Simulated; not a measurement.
Crystal: EuMn2P2.

```
Eu Mn P
1.0
     4.14300    0.00000    0.00000
    -2.07150    3.58794    0.00000
     0.00000    0.00000    7.03400
Eu Mn P
1 2 2
Direct
  0.00000 0.00000 0.00000
  0.66667 0.33333 0.38000
  0.33333 0.66667 0.62000
  0.66667 0.33333 0.74000
  0.33333 0.66667 0.26000
```

Base run:

- Program: an electronic-structure code
- Functional: PBEsol
- Potentials or basis: built-in PAW
- Cutoff: 420 eV (not typed: the program's choice for these potentials)
- k mesh: 8 × 8 × 4
- Occupations: fermi-dirac, width 0.05 eV
- Spin: collinear spin, ferromagnetic start
- Starting moments: [7.0, 4.0, 4.0, 0.0, 0.0] μB
- Hubbard terms: Eu f U = 1 eV, Mn d U = 1 eV

Its results: band gap on the k mesh none (metal or under the smearing width); pressure -5.0 GPa; net moment 15.71 μB per cell; site moments Eu +6.74; Mn +3.95; P -0.03 μB; largest force 0.327 eV/Å.

The run is repeated on the same cell with these changes: hubbard terms from Eu f U = 1 eV, Mn d U = 1 eV to Eu f U = 2 eV, Mn d U = 2 eV. What comes out?

Band gap on the k mesh none (metal or under the smearing width); pressure -2.2 GPa; net moment 16.21 μB per cell; site moments Eu +6.80; Mn +4.12; P -0.02 μB; largest force 0.407 eV/Å.

Caveats: the magnetic or orbital state may not be the lowest; spin-orbit coupling is left out, which moves the levels of the heavy elements; only a ferromagnetic start was run, and an antiferromagnetic order may lie lower in energy; the PAW data sets come from PBE, with cores solved anew for the run's functional, which leaves a small shift of forces and pressure.

Timing: of two timed runs behind this (PBEsol+U band structure; inputs of 5 atoms), the shorter took 15 s of wall time and the longer 17 s, on 2 threads of Intel Xeon 6975P-C (Granite Rapids). Launch command: `dft run input.yaml --threads 2 --pin off --max-ram 5632MiB --backend cpu --events-out ev --progress --plain --runs-dir out`. The hosts were shared, so the times are rough. The program was a development build.
